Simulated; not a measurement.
## Relaxation of ScAl

These are results of an electronic-structure code, DFT PBE, scalar-relativistic, plane waves, PAW, not measurements. Settings: 420 eV cutoff, 12×12×12 k-mesh, Gaussian smearing of 0.10 eV, no spin polarisation.

What was changed: uniaxial strain along c, with a, b and atoms relaxed: -2.0 %.

Input:

```yaml
crystal:
  lattice:
    - [3.3959949108, 0.0, 0.0]
    - [0.0, 3.3959949108, 0.0]
    - [0.0, 0.0, 3.3115174254]
  atoms:
    - { symbol: Sc, position: [0.5, 0.5, 0.5] }
    - { symbol: Al, position: [0.0, 0.0, 0.0] }
basis:
  ecutwfc: 420
kpoints:
  mp_grid: { grid: [12, 12, 12] }
hamiltonian:
  xc: pbe
scf:
  occupations: { method: gaussian, width: 0.1 }
output:
  forces: true
  stress: true
  eigenvalues: true
relax:
  adjacent_minimum: "off"
  f_tol: 0.008
  max_steps: 40
  cell: { stress_tol: 0.05, fix: [c, angles] }
```

F is the free energy. Steps run on the plane waves of an earlier cell, but the last one, and at times one on the way, on a freshly chosen basis, so a repeated geometry can differ a little in energy. The held parts of the cell keep their stress, so P needn't end at zero.

Steps:

```tsv
step	F − F(1) (eV)	largest force component (eV/Å)	V (Å³/atom)	P (GPa)
1	0.0000	0.000	19.096	0.80
2	-0.0003	0.000	19.292	0.02
3	-0.0004	0.000	19.237	0.24
4	-0.0005	0.000	19.237	0.24
```

Relaxed structure:

```
CELL_PARAMETERS angstrom
3.40852 0.00000 0.00000
0.00000 3.40852 0.00000
0.00000 0.00000 3.31152
ATOMIC_POSITIONS crystal
Sc 0.50000 0.50000 0.50000
Al 0.00000 0.00000 0.00000
```

The structure is tetragonal, space group P4/mmm (No. 123). The conventional cell has a = 3.409 Å, b = 3.409 Å, c = 3.312 Å, α = 90.00°, β = 90.00°, γ = 90.00°. Sc (site symmetry 4/mmm) has 8 Al at 2.92 Å and 6 Sc at 3.31 to 3.41 Å as nearest neighbours. Al (site symmetry 4/mmm) has 8 Sc at 2.92 Å and 6 Al at 3.31 to 3.41 Å as nearest neighbours.

The run converged. The run took about 19 core-seconds.